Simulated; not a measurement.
**InSb: moving In off its site**

InSb, F-43m, a = 6.478 Å (as given, not relaxed at this level: 0.8 GPa). The program: PBEsol, PAW, 420 eV, Γ-centred 12×12×12 mesh on 2 atoms, Gaussian smearing 0.15 eV; no spin polarisation.

```
In Sb
1.0
     0.00000    3.23910    3.23910
     3.23910    0.00000    3.23910
     3.23910    3.23910    0.00000
In Sb
1 1
Direct
  0.00000 0.00000 0.00000
  0.75000 0.75000 0.75000
```

Atom 1 (In) moves by x along the unit vector (-0.577, -0.577, -0.577), with its periodic images; all else is held. y is the free energy of the cell over the start, F the force along the path summed over the moved atoms.

| x (Å) | y (meV) | F (eV/Å) |
| --- | --- | --- |
| -0.200 | ? | ? |
| -0.150 | 66.1 | 0.81 |
| -0.100 | 31.0 | 0.59 |
| -0.050 | 8.2 | 0.32 |
| 0.000 | 0.0 | 0.00 |
| 0.050 | 9.1 | -0.37 |
| 0.100 | 38.1 | -0.80 |
| 0.150 | 90.3 | -1.30 |
| 0.175 | 126.1 | -1.57 |
| 0.200 | 168.9 | -1.86 |

Task: Fit y = c2 x² + c3 x³ + c4 x⁴ to the energies of the other rows, give the force constant, and predict energy and force of the missing row.

Result: Least squares on the rows shown. y = 3438.5 x² + 3585.3 x³ + 1672.8 x⁴. The force constant is 2 c2 = 6.88 eV/Å² (for all images moving together, not for a lone atom). With two atoms in a cubic cell this is the optical mode at Γ (in a metal it hangs on mesh and smearing): ω = 521.5 √(2 c2/μ) = 178 cm⁻¹ for μ = 59.09 u. The force −dy/dx at the missing row is 1.00 eV/Å (computed 0.99). At x = -0.200 the fit asked for gives 111.5 meV. The run gave 111.1 meV, so the fit is 0.4 meV too high, a small miss on the scale of the series.

The In sublattice sits in a single well along this line, but a clearly lopsided one: a shift of 0.150 Å costs 90.3 meV in the positive direction and 66.1 meV in the negative. Positive x drives In straight at one Sb neighbour, so a single bond takes the full compression and short-range repulsion rises steeply. Negative x stretches that bond and shortens the other three only through their small projection on the path. The tetrahedral site has no inversion centre, so the cubic term is allowed; it is also the kind of coupling that lets an optical phonon decay into two others.

The harmonic force constant is the same in every direction by cubic symmetry, whereas the cubic term is not and vanishes for displacements along a cube axis. The 178 cm⁻¹ mode is close to the known transverse optical phonon of InSb. It should not be read as the longitudinal one, which is raised by the macroscopic field that accompanies polar displacements at long wavelength.

Cost: 10 of the runs behind this (PBEsol single point; inputs of 2 atoms) took 9.3 to 28 s of wall time each (median 23 s), on one thread of Intel Xeon at 2.7 GHz or virtual AMD Turin (Zen 5). Launch command: `dft run input.yaml --threads 1 --pin off --max-ram 2560MiB --backend cpu --events-out ev --progress --plain --runs-dir out`. The hosts were shared, so the times are rough. The program was a development build.
